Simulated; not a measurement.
# NaGa₄ (I4/mmm): electronic heat capacity and spin susceptibility from the density of states

Level of theory: DFT PBEsol, scalar-relativistic, plane waves, PAW.

Plane waves to 420 eV, a k mesh through Γ of 12×12×12 on the computed 5-atom cell and Gaussian smearing (0.10 eV); no spin polarisation.

Relaxed cell: I4/mmm, a = 4.184 Å, b = 4.184 Å, c = 11.154 Å, α = 90.00°, β = 90.00°, γ = 90.00°, 5 atoms in the primitive cell. Whether it is the stable form of this composition wasn't checked.

The density of states at the Fermi level is 0.885 states/eV in the cell of 5 atoms (1 formula unit; both spins, tetrahedra on a 18×18×18 mesh). Averaged over bins of 0.1 eV the density runs from 0.9 to 1.2 states/eV within 0.2 eV of the Fermi level, so the figure hangs on the exact place of that level.

**Question.** What Sommerfeld coefficient and Pauli susceptibility does this give?

**Answer.** Per formula unit N(E_F) = 0.885 states/eV. γ = (π²/3) k_B² N(E_F) N_A = 2.357 mJ/(mol K²) per state/eV, so γ = 2.1 mJ/(mol K²), a mole of formula units. χ_P = μ_B² N(E_F) N_A = 3.23×10⁻⁵ emu/mol per state/eV gives 2.9×10⁻⁵ emu/mol. This is the bare band result: a measured γ of the same phase is as a rule larger by a factor 1 + λ from phonons and spin fluctuations, the spin part of χ is larger by the Stoner factor, and a measured χ also holds orbital and core terms. N(E_F) at one energy is sensitive to the mesh where the density of states has sharp peaks.

Cost: 1 run of about 3.1 core-minutes, on AMD EPYC 7R43 (Zen 3) (shared hosts).